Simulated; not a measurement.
All numbers below come from DFT PBE, scalar-relativistic, plane waves, PAW. All cells share a 420 eV cutoff and Γ-centred k meshes spaced at most 0.3 Å⁻¹ (0.19 for metals, 2π included).

Temperature and zero-point effects are left out. Larger cells and other orderings weren't all tried, so the list isn't exhaustive. The k mesh leaves about 4 meV/atom of noise in metals. Spin–orbit coupling is left out. No run is spin-polarised.

Question: Which is lower for SrPb3, the Cu3Au (L1_2) or the A15 structure, and by how much?

Answer: The Cu3Au (L1_2) structure, by 170 meV/atom. It takes 32.2 Å³/atom against 33.7.

Question: Which is lower for SrPb3, the Cu3Au (L1_2) or the Li3N structure, and by how much?

Answer: The Cu3Au (L1_2) structure, by 710 meV/atom. It takes 32.2 Å³/atom against 48.5.

Question: Which is lower for SrPb3, the Li3N or the A15 structure, and by how much?

Answer: The A15 structure, by 540 meV/atom. It takes 33.7 Å³/atom against 48.5.

Timing: 8 of the runs behind this (PBE cell relaxation) took 16 s to 5 min of wall time each (median 84 s), on 1 to 2 threads of various AMD EPYC and Arm Neoverse processors (where recorded). Some hosts were shared, and the program was a development build.
